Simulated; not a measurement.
Superlattices of relaxed bulk Au (Fm-3m, 17.97 Å³/atom, gap on the mesh 0.00 eV) and Pt in the same structure; m/n counts planes of the exchanged element, first for Au. Cell and atoms are relaxed, and the formation energy counts from both relaxed end members.

Theory: DFT PBE, scalar-relativistic, plane waves, PAW.

Cutoff 420 eV, Gaussian smearing of 0.10 eV, energies at zero smearing, symmetry of each start kept, no spin polarisation.

| start | atoms | k mesh | formation energy (meV/atom) | volume (Å³/atom) |
| --- | --- | --- | --- | --- |
| 3/3 along [001] | 6 | 12×12×4 | 24.3 | 16.76 |
| 1/5 along [001] | 6 | 12×12×4 | 20.0 | 16.01 |
| 5/1 along [001] | 6 | 12×12×4 | 18.8 | 17.54 |
| 1/2 along [110] | 3 | 14×14×14 | 77.0 | 16.36 |

Zero in every row: gap on the mesh (eV).

Spin-orbit coupling is left out, which matters for the bands of heavy elements.

Small energy differences in metals hang on the k mesh (about 10 mJ/m² or 1 to 2 meV/atom on the mesh of the relaxation).

Cost: 4 runs of about 30 core-minutes in all, on AMD EPYC 7571 (shared hosts).